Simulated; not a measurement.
What a change of settings does to a run on Ga$_{2}$Cu

The geometry is COD entry 1524302, unchecked; take it as a test cell. The listed cell was then made from it by scaling, straining or moving an atom.

First run: DFT, PBEsol, PAW with the program's default frozen-core files, scalar-relativistic.

Command: `dft run input.yaml --threads 1 --pin off --max-ram 3072MiB --backend cpu --events-out ev --progress --plain --runs-dir out` The run took 2.2 min on 1 thread of Arm Neoverse V1, with other jobs on the host, peak memory 0.46 GiB.

```yaml
crystal:
  lattice:
    - [2.83, 0.0, 0.0]
    - [0.0, 2.83, 0.0]
    - [0.0, 0.0, 5.839]
  atoms:
    - { symbol: Ga, position: [0.56845872, 0.4633253, 0.26201488] }
    - { symbol: Ga, position: [0.4784642, 0.55116181, 0.70898073] }
    - { symbol: Cu, position: [0.03863767, 0.02336485, -0.019551] }
kpoints:
  mp_grid: { grid: [8, 8, 4] }
scf:
  occupations: { method: fermi_dirac, width: 0.05 }
hamiltonian:
  xc: pbesol
  pseudopotentials: { kind: paw }
output:
  forces: true
  stress: true
  efg: { contact_densities: true }
  write_density: true
  write_potential: true
  elf: true
  volumetric_format: npy
relax:
  f_tol: 0.01
  max_steps: 80
  cell: {}
```

Result: converged; relaxed volume 14.987 Å³/atom; 56 SCF iterations in all.

A second input differs as follows:

```diff
@@ -5,5 +5,5 @@
     - [0.0, 0.0, 5.839]
   atoms:
-    - { symbol: Ga, position: [0.56845872, 0.4633253, 0.26201488] }
+    - { symbol: Ga, position: [0.56845872, 0.4633253, 0.26201488], spin: 2.0 }
     - { symbol: Ga, position: [0.4784642, 0.55116181, 0.70898073] }
     - { symbol: Cu, position: [0.03863767, 0.02336485, -0.019551] }
@@ -12,4 +12,5 @@
 scf:
   occupations: { method: fermi_dirac, width: 0.05 }
+  max_iter: 100
 hamiltonian:
   xc: pbesol
@@ -19,8 +20,4 @@
   stress: true
   efg: { contact_densities: true }
-  write_density: true
-  write_potential: true
-  elf: true
-  volumetric_format: npy
 relax:
   f_tol: 0.01
```

What is wrong with it, and what does the program do?

The fault is a moment without spin polarisation. The run refused before any iteration. The log ends:
```
Error: inconsistent input (magnetization.spin_polarized): false but per-atom `spin:`, `per_species`, `initial_magnetization`, `magnetic_field`, or `spin_locking` is set
```
